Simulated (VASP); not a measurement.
# Sr3B2S6 (C2/c) in VASP: further runs, part 2 of 2

VASP 6.6.1. Earlier steps stand in the parts before.

## 3. Electric field gradients, PBE

INCAR reads:

```
PREC = Accurate
ENCUT = 520
EDIFF = 1E-8
ISMEAR = -1
SIGMA = 0.02
LREAL = Auto
LASPH = True
NELM = 100
ALGO = Fast
ISIF = 2
LWAVE = False
LCHARG = False
GGA = PE
LEFG = True
NBANDS = 89
```

KPOINTS reads:

```
regular mesh
0
Gamma
  5 5 2
```

POSCAR reads:

```
Sr3B2S6
1.0
    5.1247617528     -3.3246310400      0.0000000000
    5.1247617528      3.3246310400      0.0000000000
   -3.2895947615      0.0000000000     15.1621940192
Sr B S
6 4 12
Direct
    0.6483193100      0.6771650700      0.5868145900
    0.3228349300      0.3516806900      0.9131854100
    0.3516806900      0.3228349300      0.4131854100
    0.6771650700      0.6483193100      0.0868145900
    0.9796155400      0.0203844600      0.7500000000
    0.0203844600      0.9796155400      0.2500000000
    0.2570354400      0.4657162300      0.6351830900
    0.5342837700      0.7429645600      0.8648169100
    0.7429645600      0.5342837700      0.3648169100
    0.4657162300      0.2570354400      0.1351830900
    0.1271700800      0.7233123500      0.5704561200
    0.2766876500      0.8728299200      0.9295438800
    0.4722308700      0.0844789600      0.2200035800
    0.9155210400      0.5277691300      0.2799964200
    0.5277691300      0.9155210400      0.7799964200
    0.0844789600      0.4722308700      0.7200035800
    0.2318978400      0.5459250200      0.1078117300
    0.4540749800      0.7681021600      0.3921882700
    0.7681021600      0.4540749800      0.8921882700
    0.5459250200      0.2318978400      0.6078117300
    0.7233123500      0.1271700800      0.0704561200
    0.8728299200      0.2766876500      0.4295438800
```

Potentials or basis: VASP PAW PBE potentials, release 64 (Sr_sv, B, S).

Launch:

```console
cat potpaw_PBE.64/Sr_sv/POTCAR potpaw_PBE.64/B/POTCAR potpaw_PBE.64/S/POTCAR > POTCAR
mpirun -np 1 vasp_std > vasp.out
```

OUTCAR:

```text
PREC = Accurate
   ENCUT = 520
   EDIFF = 1E-8
   ISMEAR = -1
   LREAL = Auto
   LASPH = True
   NELM = 100
   ISIF = 2
   GGA = PE

 ion  position               nearest neighbor table
   1  0.648  0.677  0.587-  16 3.03  11 3.05  18 3.10  11 3.11  20 3.11  20 3.15  15 3.16  22 3.19
                             7 3.38   7 3.39   9 3.49   3 3.82   5 3.83   5 4.67   5 4.72   3 4.72
   2  0.323  0.352  0.913-  15 3.03  12 3.05  17 3.10  12 3.11  19 3.11  19 3.15  16 3.16  21 3.19
                             8 3.38   8 3.39  10 3.49   4 3.82   5 3.83   5 4.67   5 4.72   4 4.72
   3  0.352  0.323  0.413-  14 3.03  22 3.05  20 3.10  22 3.11  18 3.11  18 3.15  13 3.16  11 3.19
                             9 3.38   9 3.39   7 3.49   1 3.82   6 3.83   6 4.67   6 4.72   1 4.72
   4  0.677  0.648  0.087-  13 3.03  21 3.05  19 3.10  21 3.11  17 3.11  17 3.15  14 3.16  12 3.19
                            10 3.38  10 3.39   8 3.49   2 3.82   6 3.83   6 4.67   6 4.72   2 4.72
   5  0.980  0.020  0.750-  11 3.10  12 3.10  15 3.11  16 3.11  20 3.11  19 3.11  16 3.20  15 3.20
                             7 3.43   8 3.43   1 3.83   2 3.83   1 4.67   2 4.67   2 4.72   1 4.72
   6  0.020  0.980  0.250-  21 3.10  22 3.10  14 3.11  13 3.11  18 3.11  17 3.11  14 3.20  13 3.20
[... 1900 lines left out ...]
   1      19.202     2.836   -22.038       0.743
   2      19.202     2.836   -22.038       0.743
   3      19.202     2.836   -22.038       0.743
   4      19.202     2.836   -22.038       0.743
   5      -5.457    -2.596     8.053       0.355
   6      -5.457    -2.596     8.053       0.355
[... 14 lines left out ...]
  21     -69.192    -1.271    70.463       0.964
  22     -69.192    -1.271    70.463       0.964
----------------------------------------------------------------------

           NMR quadrupolar parameters

 Cq : quadrupolar parameter    Cq=e*Q*V_zz/h
 eta: asymmetry parameters     (V_yy - V_xx)/ V_zz
 Q  : nuclear electric quadrupole moment in mb (millibarn)
----------------------------------------------------------------------
 ion       Cq(MHz)       eta       Q (mb)
----------------------------------------------------------------------
   1      -0.053       0.743       1.000
   2      -0.053       0.743       1.000
   3      -0.053       0.743       1.000
   4      -0.053       0.743       1.000
   5       0.019       0.355       1.000
   6       0.019       0.355       1.000
[... 14 lines left out ...]
  21       0.170       0.964       1.000
  22       0.170       0.964       1.000
----------------------------------------------------------------------
```

OSZICAR:

```text
N       E                     dE             d eps       ncg     rms          rms(c)
DAV:   1     0.935116352678E+03    0.93512E+03   -0.65767E+04  3212   0.143E+03
DAV:   2    -0.283689915814E+02   -0.96349E+03   -0.92958E+03  4030   0.308E+02
DAV:   3    -0.116868151651E+03   -0.88499E+02   -0.87827E+02  4144   0.834E+01
[... 38 lines left out ...]
RMM:  42    -0.116957017383E+03   -0.10117E-07   -0.25687E-07  3087   0.198E-03    0.119E-03
RMM:  43    -0.116957017373E+03    0.10645E-07   -0.47788E-08  2845   0.193E-03    0.133E-03
RMM:  44    -0.116957017386E+03   -0.13113E-07   -0.27593E-07  3107   0.203E-03    0.119E-03
RMM:  45    -0.116957017388E+03   -0.20354E-08   -0.13324E-07  2897   0.196E-03    0.112E-03
RMM:  46    -0.116957017382E+03    0.57789E-08   -0.87184E-08  2912   0.193E-03
   1 F= -.11695702E+03 E0= -.11695702E+03  d E =-.985871E-13
```

Run time: 36 min. Hardware: 1 thread of Intel Xeon 6975P-C (Granite Rapids), shared host; peak memory 0.94 GiB.

Results:

| Item | Value |
| --- | --- |
| Free energy | -116.9570 eV |
| Pressure | 0.7 GPa |
| Largest force | 0.112 eV/Å |
| Band gap on the k mesh | 2.35 eV, indirect (least direct gap 2.37 eV) |

Forces on the atoms (eV/Å):
```
Sr  -0.007 -0.006  0.007
Sr   0.007 -0.006 -0.007
Sr   0.007  0.006 -0.007
Sr  -0.007  0.006  0.007
Sr   0.000 -0.015  0.000
Sr   0.000  0.015  0.000
B    0.004  0.000  0.000
B   -0.004  0.000  0.000
B   -0.004  0.000  0.000
B    0.004  0.000  0.000
S    0.028  0.028 -0.019
S   -0.028  0.028  0.019
S   -0.064 -0.057  0.058
S    0.064 -0.057 -0.058
S    0.064  0.057 -0.058
S   -0.064  0.057  0.058
S    0.036  0.097 -0.044
S   -0.036  0.097  0.044
S   -0.036 -0.097  0.044
S    0.036 -0.097 -0.044
S    0.028 -0.028 -0.019
S   -0.028 -0.028  0.019
```

Stress tensor (GPa, compression positive):
```
 0.66  0.00 -0.07
 0.00  0.70  0.00
-0.07  0.00  0.71
```

Electric field gradients, principal values (V/Å²):
```csv
atom,Vxx,Vyy,Vzz
1 Sr,2.836,19.202,-22.038
2 Sr,2.836,19.202,-22.038
3 Sr,2.836,19.202,-22.038
4 Sr,2.836,19.202,-22.038
5 Sr,-2.596,-5.457,8.053
6 Sr,-2.596,-5.457,8.053
7 B,-13.727,-15.353,29.080
8 B,-13.727,-15.353,29.080
9 B,-13.727,-15.353,29.080
10 B,-13.727,-15.353,29.080
11 S,-1.271,-69.192,70.463
12 S,-1.271,-69.192,70.463
13 S,9.621,76.213,-85.833
14 S,9.621,76.213,-85.833
15 S,9.621,76.213,-85.833
16 S,9.621,76.213,-85.833
17 S,-0.535,-75.411,75.946
18 S,-0.535,-75.411,75.946
19 S,-0.535,-75.411,75.946
20 S,-0.535,-75.411,75.946
21 S,-1.271,-69.192,70.463
22 S,-1.271,-69.192,70.463
```

Caveat: an odd mesh through Γ misses points on the zone boundary, where band edges often lie.

## 4. Electric field gradients, r2SCAN

POSCAR is that of step 3.

INCAR.step1 reads:

```
SYSTEM = Sr3B2S6
ALGO = Normal ; EDIFF = 1E-4
ENCUT = 520 ; GGA = PE
ISMEAR = -1 ; LASPH = .True.
LCHARG = .False. ; LREAL = Auto
LWAVE = .True. ; NBANDS = 89
NELM = 60 ; PREC = Accurate
SIGMA = 0.02
```

INCAR.step2 reads:

```
SYSTEM = Sr3B2S6
ALGO = Normal ; EDIFF = 1E-8
ENCUT = 520 ; ISIF = 2
ISMEAR = -1 ; ISTART = 1
LASPH = .True. ; LCHARG = .False.
LEFG = .True. ; LMIXTAU = .True.
LREAL = Auto ; LWAVE = .False.
METAGGA = R2SCAN ; NBANDS = 89
NELM = 60 ; PREC = Accurate
SIGMA = 0.02
```

KPOINTS reads:

```
k-points
0
Gamma
  5 5 2
  0 0 0
```

Potentials or basis: VASP PAW PBE potentials, release 64 (Sr_sv, B, S).

Launch:

```console
cat potpaw_PBE.64/Sr_sv/POTCAR potpaw_PBE.64/B/POTCAR potpaw_PBE.64/S/POTCAR > POTCAR
cp INCAR.step1 INCAR
mpirun -np 1 vasp_std > vasp.out
cp INCAR.step2 INCAR
mpirun -np 1 vasp_std > vasp.out
```

OUTCAR:

```text
SYSTEM = Sr3B2S6
   EDIFF = 1E-8
   ENCUT = 520
   ISIF = 2
   ISMEAR = -1
   ISTART = 1
   LASPH = .True.
   LREAL = Auto
   METAGGA = R2SCAN
   NELM = 60
   PREC = Accurate

 ion  position               nearest neighbor table
   1  0.648  0.677  0.587-  16 3.03  11 3.05  18 3.10  11 3.11  20 3.11  20 3.15  15 3.16  22 3.19
                             7 3.38   7 3.39   9 3.49   3 3.82   5 3.83   5 4.67   5 4.72   3 4.72
   2  0.323  0.352  0.913-  15 3.03  12 3.05  17 3.10  12 3.11  19 3.11  19 3.15  16 3.16  21 3.19
                             8 3.38   8 3.39  10 3.49   4 3.82   5 3.83   5 4.67   5 4.72   4 4.72
   3  0.352  0.323  0.413-  14 3.03  22 3.05  20 3.10  22 3.11  18 3.11  18 3.15  13 3.16  11 3.19
                             9 3.38   9 3.39   7 3.49   1 3.82   6 3.83   6 4.67   6 4.72   1 4.72
   4  0.677  0.648  0.087-  13 3.03  21 3.05  19 3.10  21 3.11  17 3.11  17 3.15  14 3.16  12 3.19
                            10 3.38  10 3.39   8 3.49   2 3.82   6 3.83   6 4.67   6 4.72   2 4.72
[... 1900 lines left out ...]
 ion       V_xx      V_yy      V_zz     asymmetry (V_yy - V_xx)/ V_zz
----------------------------------------------------------------------
   1      19.510     2.340   -21.850       0.786
   2      19.510     2.340   -21.850       0.786
   3      19.510     2.340   -21.850       0.786
   4      19.510     2.340   -21.850       0.786
   5      -3.938    -3.281     7.219       0.091
   6      -3.938    -3.281     7.219       0.091
[... 14 lines left out ...]
  21     -73.305    -2.324    75.629       0.939
  22     -73.305    -2.324    75.629       0.939
----------------------------------------------------------------------

           NMR quadrupolar parameters

 Cq : quadrupolar parameter    Cq=e*Q*V_zz/h
 eta: asymmetry parameters     (V_yy - V_xx)/ V_zz
 Q  : nuclear electric quadrupole moment in mb (millibarn)
----------------------------------------------------------------------
 ion       Cq(MHz)       eta       Q (mb)
----------------------------------------------------------------------
   1      -0.053       0.786       1.000
   2      -0.053       0.786       1.000
   3      -0.053       0.786       1.000
   4      -0.053       0.786       1.000
   5       0.017       0.091       1.000
   6       0.017       0.091       1.000
[... 14 lines left out ...]
  21       0.183       0.939       1.000
  22       0.183       0.939       1.000
----------------------------------------------------------------------
```

OSZICAR.step1:

```text
N       E                     dE             d eps       ncg     rms          rms(c)
DAV:   1     0.935116352678E+03    0.93512E+03   -0.65767E+04  3212   0.143E+03
DAV:   2    -0.283689915814E+02   -0.96349E+03   -0.92958E+03  4030   0.308E+02
DAV:   3    -0.116868151651E+03   -0.88499E+02   -0.87827E+02  4144   0.834E+01
DAV:   4    -0.120907888429E+03   -0.40397E+01   -0.40321E+01  5072   0.183E+01
DAV:   5    -0.121208924599E+03   -0.30104E+00   -0.30098E+00  4992   0.326E+00    0.421E+01
DAV:   6    -0.117269152759E+03    0.39398E+01   -0.84011E+00  3704   0.718E+00    0.258E+01
DAV:   7    -0.117014113934E+03    0.25504E+00   -0.72431E+00  4072   0.650E+00    0.673E+00
DAV:   8    -0.116979395003E+03    0.34719E-01   -0.77118E-01  4024   0.226E+00    0.338E+00
DAV:   9    -0.116956698148E+03    0.22697E-01   -0.11646E-01  4272   0.825E-01    0.130E+00
DAV:  10    -0.116955852677E+03    0.84547E-03   -0.51821E-02  3888   0.549E-01    0.263E-01
DAV:  11    -0.116956279326E+03   -0.42665E-03   -0.54806E-03  3920   0.201E-01    0.335E-01
DAV:  12    -0.116956360433E+03   -0.81107E-04   -0.31044E-04  3264   0.460E-02
   1 F= -.11695636E+03 E0= -.11695636E+03  d E =-.936036E-12
```

Run time: 80 min. Hardware: 1 thread of Intel Xeon Platinum 8488C (Sapphire Rapids), shared host; peak memory 0.96 GiB.

What came out:

```
Free energy            : -251.6693 eV
Pressure               : 0.0 GPa
Largest force          : 0.012 eV/Å
Band gap on the k mesh : 2.72 eV, indirect (least direct gap 2.73 eV)
```

Forces in eV/Å, atoms in the order of the input:
```
Sr   0.001  0.000  0.002
Sr  -0.001  0.000 -0.002
Sr  -0.001  0.000 -0.002
Sr   0.001  0.000  0.002
Sr   0.000  0.003  0.000
Sr   0.000 -0.003  0.000
B    0.001  0.005 -0.001
B   -0.001  0.005  0.001
B   -0.001 -0.005  0.001
B    0.001 -0.005 -0.001
S    0.001 -0.007  0.006
S   -0.001 -0.007 -0.006
S   -0.001  0.001 -0.004
S    0.001  0.001  0.004
S    0.001 -0.001  0.004
S   -0.001 -0.001 -0.004
S    0.004  0.012 -0.002
S   -0.004  0.012  0.002
S   -0.004 -0.012  0.002
S    0.004 -0.012 -0.002
S    0.001  0.007  0.006
S   -0.001  0.007 -0.006
```

Electric field gradients, principal values (V/Å²):
| atom | Vxx | Vyy | Vzz |
| --- | --- | --- | --- |
| 1 Sr | 2.340 | 19.510 | -21.850 |
| 2 Sr | 2.340 | 19.510 | -21.850 |
| 3 Sr | 2.340 | 19.510 | -21.850 |
| 4 Sr | 2.340 | 19.510 | -21.850 |
| 5 Sr | -3.281 | -3.938 | 7.219 |
| 6 Sr | -3.281 | -3.938 | 7.219 |
| 7 B | -14.677 | -16.494 | 31.171 |
| 8 B | -14.677 | -16.494 | 31.171 |
| 9 B | -14.677 | -16.494 | 31.171 |
| 10 B | -14.677 | -16.494 | 31.171 |
| 11 S | -2.324 | -73.305 | 75.629 |
| 12 S | -2.324 | -73.305 | 75.629 |
| 13 S | 9.541 | 79.355 | -88.896 |
| 14 S | 9.541 | 79.355 | -88.896 |
| 15 S | 9.541 | 79.355 | -88.896 |
| 16 S | 9.541 | 79.355 | -88.896 |
| 17 S | -0.169 | -78.259 | 78.428 |
| 18 S | -0.169 | -78.259 | 78.428 |
| 19 S | -0.169 | -78.259 | 78.428 |
| 20 S | -0.169 | -78.259 | 78.428 |
| 21 S | -2.324 | -73.305 | 75.629 |
| 22 S | -2.324 | -73.305 | 75.629 |

Caveat: the PAW data sets were made with another functional, which shifts forces and pressure a little; an odd mesh through Γ misses points on the zone boundary, where band edges often lie.
